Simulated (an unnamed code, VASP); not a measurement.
# GeSe: VASP beside the unnamed code

Contents of INCAR:

```
  ALGO = Normal
  EDIFF = 1E-7
  ENCUT = 520
  GGA = PE
  ISIF = 2
  ISMEAR = 0
  IVDW = 12
  LASPH = True
  LCHARG = True
  LELF = True
  LREAL = False
  LVHAR = True
  LWAVE = False
  NBANDS = 17
  NELM = 100
  PREC = Accurate
  SIGMA = 0.03
```

KPOINTS

```
k-points
0
Gamma
  12 12 12
```

Contents of POSCAR:

```
GeSe
1.0
    0.0000000000      2.8084536552      2.8084536552
    2.8084536552      0.0000000000      2.8084536552
    2.8084536552      2.8084536552      0.0000000000
Ge Se
1 1
Direct
    0.0000000000      0.0000000000      0.0000000000
    0.5000000000      0.5000000000      0.5000000000
```

Input for the unnamed code:

```yaml
crystal:
  lattice:
    - [0.0, 2.8084536552, 2.8084536552]
    - [2.8084536552, 0.0, 2.8084536552]
    - [2.8084536552, 2.8084536552, 0.0]
  atoms:
    - { symbol: Ge, position: [0.0, 0.0, 0.0] }
    - { symbol: Se, position: [0.5, 0.5, 0.5] }
basis:
  ecutwfc: 420
kpoints:
  mp_grid: { grid: [12, 12, 12] }
hamiltonian:
  xc: pbe
  dispersion: d3bj
scf:
  occupations: { method: gaussian, width: 0.03 }
output:
  forces: true
  stress: true
  eigenvalues: true
  write_density: true
  write_potential: true
  elf: true
  volumetric_format: npy
```

Measurements of this composition are mostly on another form, of space group No. 62.

Alike in both runs: task single point; functional PBE; dispersion D3(BJ); k mesh 12 × 12 × 12; occupations gaussian, width 0.03 eV; no spin polarisation.

```csv
,VASP,unnamed code
version,VASP 6.6.1,unnamed code
potentials or method,"VASP PAW PBE potentials, release 64 (Ge_d, Se)","scalar-relativistic, plane waves, PAW"
plane-wave cutoff (eV),520,420
valence electrons in the cell,20,30
```

```csv
,VASP,unnamed code,unnamed code less VASP
gap on the k mesh at the Fermi level (eV),0.14,0.14,-0.002
least direct gap on the mesh (eV),0.14,0.14,-0.002
pressure (GPa),-1.0,-1.0,-0.05
```

The two sets of potentials don't hold the same shells in valence.

A k mesh can miss the band edges.

Run times:

- unnamed code: 2.2 s of wall time on 1 thread (processor not recorded), started by `dft run input.yaml --threads 1 --pin off --max-ram 1228MiB --backend cpu --events-out ev --progress --plain --runs-dir out`.

Each run was timed once on a shared host, so it is rough. A time includes anything else that the run computed. The unnamed code was a development build.
